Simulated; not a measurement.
# MgBr2: tuning preconditioner

Aim: find the choice of preconditioner that runs MgBr2 fastest, at r2SCAN. This setting moves, with any that are tied to it; all else stays.

All numbers are computed with an electronic-structure code; they aren't measurements. Logs are shortened: lines on timing, memory, paths and dates and some standing lists are left out, and cuts for length are marked.

## Step 1: The structure

The cell holds a slab with vacuum, 6 atoms: a = 3.810 Å, b = 3.810 Å, c = 24.390 Å, α = 90.00°, β = 90.00°, γ = 120.00°.

## Step 2: With preconditioner auto

File input.yaml:

```yaml
crystal:
  lattice:
    - [3.8100013907, 0.0, 0.0]
    - [-1.9050006954, 3.2995579928, 0.0]
    - [0.0, 0.0, 24.39]
  atoms:
    - { symbol: Br, position: [0.6666666667, 0.3333333334, 0.307503075] }
    - { symbol: Mg, position: [0.0, 0.0, 0.3716687167] }
    - { symbol: Br, position: [0.3333333333, 0.6666666666, 0.4358343583] }
    - { symbol: Br, position: [0.6666666667, 0.3333333334, 0.5641656417] }
    - { symbol: Mg, position: [0.0, 0.0, 0.6283312833] }
    - { symbol: Br, position: [0.3333333333, 0.6666666666, 0.692496925] }
  periodic: [true, true, false]
hamiltonian:
  xc: r2scan
  pseudopotentials: { kind: paw }
kpoints:
  mp_grid: { grid: [6, 6, 1] }
scf:
  occupations: { method: fermi_dirac, width: 0.1 }
  mixing: { preconditioner: auto }
output:
  forces: true
  eigenvalues: true
```

Potentials or basis: built-in PAW.

On the command line:

```console
$ dft run input.yaml --threads 32 --pin off --max-ram 65536MiB --backend cpu --events-out ev --progress --plain --runs-dir out
```

Wall time 2.5 s (32 threads of Arm Neoverse N1, host not shared); peak memory 2.1 GiB.

The run converged. Its results:

| Quantity | Value |
| --- | --- |
| Free energy | -15034.4438 eV |
| Largest force | 0.438 eV/Å |
| Band gap on the k mesh | 5.39 eV, direct |

## Step 3: With preconditioner none

input.yaml: that of step 2 with these lines changed.

```diff
@@ -20,3 +20,3 @@
   occupations: { method: fermi_dirac, width: 0.1 }
-  mixing: { preconditioner: auto }
+  mixing: { preconditioner: none }
 output:
```

Potentials or basis: built-in PAW.

On the command line:

```console
$ dft run input.yaml --threads 32 --pin off --max-ram 65536MiB --backend cpu --events-out ev --progress --plain --runs-dir out
```

Wall time 2.5 s (32 threads of Arm Neoverse N1, host not shared); peak memory 2.2 GiB.

It converged, with:

- Free energy: -15034.4438 eV
- Largest force: 0.438 eV/Å
- Band gap on the k mesh: 5.39 eV, direct

## Step 4: With preconditioner kerker

input.yaml: that of step 3 with these lines changed.

```diff
@@ -20,3 +20,3 @@
   occupations: { method: fermi_dirac, width: 0.1 }
-  mixing: { preconditioner: none }
+  mixing: { preconditioner: kerker }
 output:
```

On the command line:

```console
$ dft run input.yaml --threads 32 --pin off --max-ram 65536MiB --backend cpu --events-out ev --progress --plain --runs-dir out
```

It took 3.4 s on 32 threads of Arm Neoverse N1, host not shared; peak memory 2.2 GiB.

Results (log left out):

| Quantity | Value |
| --- | --- |
| Free energy | -15034.4438 eV |
| Largest force | 0.438 eV/Å |
| Band gap on the k mesh | 5.39 eV, direct |

## Step 5: With preconditioner kerker_dos

input.yaml: that of step 4 with these lines changed.

```diff
@@ -20,3 +20,3 @@
   occupations: { method: fermi_dirac, width: 0.1 }
-  mixing: { preconditioner: kerker }
+  mixing: { preconditioner: kerker_dos }
 output:
```

On the command line:

```console
$ dft run input.yaml --threads 32 --pin off --max-ram 65536MiB --backend cpu --events-out ev --progress --plain --runs-dir out
```

Wall time 2.5 s (32 threads of Arm Neoverse N1, host not shared); peak memory 2.2 GiB.

Results (log left out):

* Free energy: -15034.4438 eV
* Largest force: 0.438 eV/Å
* Band gap on the k mesh: 5.39 eV, direct

## Step 6: With preconditioner resta

input.yaml: that of step 5 with these lines changed.

```diff
@@ -20,3 +20,3 @@
   occupations: { method: fermi_dirac, width: 0.1 }
-  mixing: { preconditioner: kerker_dos }
+  mixing: { preconditioner: resta }
 output:
```

Potentials or basis: built-in PAW.

On the command line:

```console
$ dft run input.yaml --threads 32 --pin off --max-ram 65536MiB --backend cpu --events-out ev --progress --plain --runs-dir out
```

It took 2.5 s on 32 threads of Arm Neoverse N1, host not shared; peak memory 2.2 GiB.

It converged, with:

| Quantity | Value |
| --- | --- |
| Free energy | -15034.4438 eV |
| Largest force | 0.438 eV/Å |
| Band gap on the k mesh | 5.39 eV, direct |

## Step 7: With preconditioner local_kerker

input.yaml: that of step 6 with these lines changed.

```diff
@@ -20,3 +20,3 @@
   occupations: { method: fermi_dirac, width: 0.1 }
-  mixing: { preconditioner: resta }
+  mixing: { preconditioner: local_kerker }
 output:
```

On the command line:

```console
$ dft run input.yaml --threads 32 --pin off --max-ram 65536MiB --backend cpu --events-out ev --progress --plain --runs-dir out
```

It took 2.6 s on 32 threads of Arm Neoverse N1, host not shared; peak memory 2.2 GiB.

It converged, with:

| Quantity | Value |
| --- | --- |
| Free energy | -15034.4438 eV |
| Largest force | 0.437 eV/Å |
| Band gap on the k mesh | 5.39 eV, direct |

## Step 8: With preconditioner ldos

input.yaml: that of step 7 with these lines changed.

```diff
@@ -20,3 +20,3 @@
   occupations: { method: fermi_dirac, width: 0.1 }
-  mixing: { preconditioner: local_kerker }
+  mixing: { preconditioner: ldos }
 output:
```

Potentials or basis: built-in PAW.

On the command line:

```console
$ dft run input.yaml --threads 32 --pin off --max-ram 65536MiB --backend cpu --events-out ev --progress --plain --runs-dir out
```

What it wrote:

```text
Warning: crystal.periodic: the lattice vector that does not repeat stood 0.000° off the slab's normal, 24.390 Å along it as the deck builds it. The run solves the slab on a vector along the normal, 42.580 Å long, with every atom where it was (on the deck's vector they left 15.00 Å outside them, and the widest stretch free of ions among them is 3.13 Å). A fractional position that the run reports is one of the run's cell, which starts as this one, and not of the deck's: it goes into a deck with that cell's vectors. The slab on that cell runs as it stands in a deck that lists each atom with its symbol and moment, types crystal.periodic and leaves out crystal.checkpoint, crystal.saddle_side, crystal.structure_sha256, crystal.space_group, crystal.setting, crystal.reduce_to_primitive, crystal.supercell, crystal.defects and each atom's wyckoff. Where those keys changed the vectors of the plane, lay the indices of each lattice_plane and lattice_line anew on these rows. Along the normal they count this vector already. An outside_sphere can name other atoms there (type this run's as sites). In the order of the run's atom list the slab is: crystal.lattice: [[3.8100013907, 0.0, 0.0], [-1.9050006954, 3.2995579928, 0.0], [0.0, -0.0, 42.580000003]]; position: [0.6666666667000001, 0.33333333339999993, 0.17613903237955808]; position: [0.0, 0.0, 0.21289337716473272]; position: [0.3333333332999999, 0.6666666665999998, 0.24964772189262696]; position: [0.6666666667000001, 0.33333333339999993, 0.3231564114629763]; position: [0.0, 0.0, 0.3599107561908705]; position: [0.3333333332999999, 0.6666666665999998, 0.3966651009760451];
Warning: RAYON_NUM_THREADS=56 ignored (pool sized by the plan → 32); use --threads N
crystal.periodic: the lattice vector that does not repeat stood 0.000° off the slab's normal, 24.390 Å along it as the deck builds it. The run solves the slab on a vector along the normal, 42.580 Å long, with every atom where it was (on the deck's vector they left 15.00 Å outside them, and the widest stretch free of ions among them is 3.13 Å). A fractional position that the run reports is one of the run's cell, which starts as this one, and not of the deck's: it goes into a deck with that cell's vectors. The slab on that cell runs as it stands in a deck that lists each atom with its symbol and moment, types crystal.periodic and leaves out crystal.checkpoint, crystal.saddle_side, crystal.structure_sha256, crystal.space_group, crystal.setting, crystal.reduce_to_primitive, crystal.supercell, crystal.defects and each atom's wyckoff. Where those keys changed the vectors of the plane, lay the indices of each lattice_plane and lattice_line anew on these rows. Along the normal they count this vector already. An outside_sphere can name other atoms there (type this run's as sites). In the order of the run's atom list the slab is: crystal.lattice: [[3.8100013907, 0.0, 0.0], [-1.9050006954, 3.2995579928, 0.0], [0.0, -0.0, 42.580000003]]; position: [0.6666666667000001, 0.33333333339999993, 0.17613903237955808]; position: [0.0, 0.0, 0.21289337716473272]; position: [0.3333333332999999, 0.6666666665999998, 0.24964772189262696]; position: [0.6666666667000001, 0.33333333339999993, 0.3231564114629763]; position: [0.0, 0.0, 0.3599107561908705]; position: [0.3333333332999999, 0.6666666665999998, 0.3966651009760451];
Engine: dft, aarch64-unknown-linux-gnu
[... 68 lines left out ...]
  k-point 1: bands = ["-84.8120", "-84.8120", "-49.9122", "-49.9122", "-49.9116", "-49.9116", "-49.9059", "-49.9059", "-21.6756", "-21.5840", "-21.2560", "-21.1595", "-10.7009", "-10.3515", "-9.0587", "-8.8467", "-8.5366", "-8.4125", "-8.2510", "-8.2355", "-8.1521", "-7.8755", "-7.8199", "-7.7358", "-1.3459 (-1.3459°)", "-1.0013 (-1.0013°)", "0.0183 (0.0175°)", "0.0702 (0.0694°)", "0.4357", "0.4803"]
  k-point 2: bands = ["-84.8120", "-84.8120", "-49.9137", "-49.9137", "-49.9120", "-49.9120", "-49.9057", "-49.9057", "-21.3675", "-21.3014", "-21.0927", "-21.0315", "-10.6757", "-10.5100", "-10.2613", "-9.9819", "-9.3655", "-8.9590", "-8.6219", "-8.5162", "-8.3227", "-8.1053", "-8.0793", "-7.9618", "-1.2440", "-0.9620", "-0.3788 (-0.3788°)", "-0.0685 (-0.0685°)", "0.5618", "0.7121"]
  k-point 6: bands = ["-84.8119", "-84.8119", "-49.9135", "-49.9135", "-49.9135", "-49.9135", "-49.9055", "-49.9055", "-21.0312", "-21.0312", "-21.0108", "-21.0108", "-10.5739", "-10.4400", "-10.1728", "-10.1728", "-9.9327", "-9.9327", "-9.5940", "-9.4069", "-8.6272", "-8.6272", "-8.2777", "-8.2777", "-1.0034", "-0.5124", "0.5898", "0.5898", "1.2400", "1.2400"]
  ° read free of the cell's end (the report's vacuum.weakly_bound_levels)
```

It took 2.7 s on 32 threads of Arm Neoverse N1, host not shared; peak memory 2.2 GiB.

Results:

* Free energy: -15034.4438 eV
* Largest force: 0.438 eV/Å
* Band gap on the k mesh: 5.39 eV, direct

## Step 9: Summary

```tsv
preconditioner	energy less the last converged row (meV/atom)	SCF cycles	wall time (s)	peak memory (GiB)
auto	0.00	7	2.5	2.1
none	0.00	8	2.5	2.2
kerker	0.00	12	3.4	2.2
kerker_dos	0.00	8	2.5	2.2
resta	0.00	7	2.5	2.2
local_kerker	0.00	9	2.6	2.2
ldos	0.00	8	2.7	2.2
```

Fastest here: resta (2.5 s), level within noise with auto, none, kerker_dos, local_kerker, ldos; slowest of those that converged: kerker (3.4 s). These are single runs, one after another on one machine, so differences under about a fifth mean little.

Caveats: the cell's inner coordinates are idealised or old, which leaves forces on the atoms; the PAW data sets come from PBE, with cores solved anew for the run's functional, which leaves a small shift of forces and pressure.
